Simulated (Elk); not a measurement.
## Ir in Elk: convergence with rgkmax

Crystal: Ir.

```
Ir
1.0
     0.00000    1.91560    1.91560
     1.91560    0.00000    1.91560
     1.91560    1.91560    0.00000
Ir
1
Direct
  0.00000 0.00000 0.00000
```

| Item | Value |
| --- | --- |
| Program | Elk 11.2.3 (patched build) |
| Task | convergence study |
| Functional | PBEsol |
| Potentials or basis | APW+lo |
| rgkmax | 4 |
| k mesh | 12 × 12 × 12 |
| Occupations | fermi-dirac, width 0.05 eV |
| Spin | no spin polarisation |

These are the settings of the first run; the series varies rgkmax, with any setting tied to it.

Hardware: 4 threads of Arm Neoverse V1, with other jobs on the host.

```
rgkmax  energy less the tightest run, at zero smearing (meV/atom)  SCF cycles  CPU time (s)  peak memory (GiB)
     4                                                   13971.50          16            25               0.08
     5                                                    4609.48          17            27               0.09
     6                                                    1515.95          16            26               0.08
     7                                                     394.43          16            26               0.08
     8                                                      78.89          17            28               0.08
     9                                                      14.47          18            31               0.09
    10                                                       1.82          17            32               0.09
    11                                                       0.00          17            35               0.09
```

Not settled before the last step: the energy (to 1 meV/atom). The tightest run that finished is the yardstick and may itself not be fully converged.

Caveat, for the tightest run too: some core charge leaks from the spheres. The run has no spin-orbit coupling, so splittings on Ir are missing.
